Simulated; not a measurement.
## SiGe (P6_3mc), random displacements

All numbers below come from an electronic-structure code, DFT r2SCAN, scalar-relativistic, plane waves, PAW. The runs took a 500 eV cutoff, a Γ-centred 12×12×4 mesh and Gaussian smearing (0.05 eV). No spin polarisation. Energies are free energies at this smearing, counted from the undisturbed cell; pressure is positive in compression.

The undisturbed cell (as given, not relaxed at this level, and it needn't be the usual structure):

```xyz
4
Lattice="3.9045 0.0000 0.0000 -1.9522 3.3814 0.0000 0.0000 0.0000 6.4508" Properties=species:S:1:pos:R:3 pbc="T T T"
Si    1.9522    1.1271    5.6419
Si    0.0000    2.2542    2.4165
Ge    1.9522    1.1271    3.2279
Ge    0.0000    2.2542    0.0025
```

The atoms are displaced (Å, in the unstrained cell):

| atom | ux | uy | uz |
| --- | --- | --- | --- |
| Si1 | -0.069 | -0.048 | -0.103 |
| Si2 | -0.105 | -0.132 | 0.112 |
| Ge3 | 0.104 | 0.149 | 0.042 |
| Ge4 | 0.070 | 0.031 | -0.051 |

Strain (Voigt, engineering shear): (-0.0297, 0.0362, -0.0225, -0.0219, -0.0808, 0.0147).

**Question.** What are the energy change, the stress and the forces?

**Answer.** ΔE = 325.1 meV/atom; stress (xx, yy, zz, yz, xz, xy; compression positive) (11.61, -3.78, 7.31, -2.44, -1.29, 1.76) GPa.
```tsv
atom	Fx (eV/Å)	Fy	Fz
Si1	1.00	0.15	1.88
Si2	3.41	3.24	-2.67
Ge3	-3.19	-3.07	0.02
Ge4	-1.21	-0.32	0.76
```

Cost: 1 run of about 3.5 core-minutes, on Intel Xeon Processor @ 2.50GHz (Skylake/Cascade Lake) (shared hosts).